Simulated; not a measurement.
The cell is Cd2TeSe (R3m) from a database of computed structures; cell and atoms were relaxed with r2SCAN. It is trigonal, R3m (No. 160); conventional cell a = 4.491 Å, c = 21.990 Å, 32.00 Å³ an atom. Cd has 1 Se at 2.65 Å and 3 Te at 2.80 Å; Cd has 3 Se at 2.71 Å and 1 Te at 2.84 Å; Te has 4 Cd at 2.80–2.84 Å; Se has 4 Cd at 2.65–2.71 Å.

```
CELL_PARAMETERS angstrom
2.24534 1.29635 7.33011
-2.24534 1.29635 7.33011
0.00000 -2.59269 7.33011
ATOMIC_POSITIONS crystal
Cd 0.00526 0.00526 0.00526
Cd 0.49487 0.49487 0.49487
Te 0.62394 0.62394 0.62394
Se 0.12592 0.12592 0.12592
```

3 runs of a PAW code on this cell differ in the functional (and in the settings that go with it). Levels are in eV from each run's valence top; v1 is the last filled band, c1 the first empty one.

Run A, mean stress +0.1 GPa (compression positive):
```
point     v5     v3     v1    c1    c2    c3
    Γ  -1.27  -0.29   0.00  1.65  3.65  6.62
    T  -3.03  -1.16  -0.17  2.95  3.95  6.46
   H₂  -4.43  -2.55  -1.49  4.70  4.93  6.03
```

Run B, mean stress 0.0 GPa (compression positive):
```
point     v5     v3     v1    c1    c2    c3
    Γ  -1.17  -0.30   0.00  0.64  2.56  5.51
    T  -2.82  -1.07  -0.16  1.83  2.86  5.25
   H₂  -4.12  -2.37  -1.41  3.55  3.76  4.76
```

Run C, mean stress +1.2 GPa (compression positive):
```
point     v5     v3     v1    c1    c2    c3
    Γ  -1.13  -0.29   0.00  0.20  2.10  5.04
    T  -2.82  -1.02  -0.16  1.43  2.39  4.88
   H₂  -4.09  -2.32  -1.38  3.18  3.36  4.43
```

Q: Match the runs to PBE, r2SCAN, PBE0.

A: A is PBE0, B is r2SCAN, C is PBE. In order of the gap: PBE 0.20, r2SCAN 0.64, PBE0 1.65 eV.

No spin polarisation and no zero-point or thermal motion.

Spin-orbit coupling is left out, which matters wherever the heavy atoms make up the band edges.

The program warns that its thresholds are loose for a hybrid's stress.

Wall-clock times with 4 atoms in the input: PBE band structure, 32 s; r2SCAN single point, 39 s; PBE relaxation, 54 s; r2SCAN relaxation, 1.8 min; PBE0 single point, 7.3 min. They ran on 2 threads of Arm Neoverse N1. Launch command: `dft run input.yaml --threads 2 --pin off --max-ram 2211MiB --backend cpu --events-out ev --progress --plain --runs-dir out`. Each time covers all that its run computed. The hosts were shared, so the times are rough. The program was a development build.
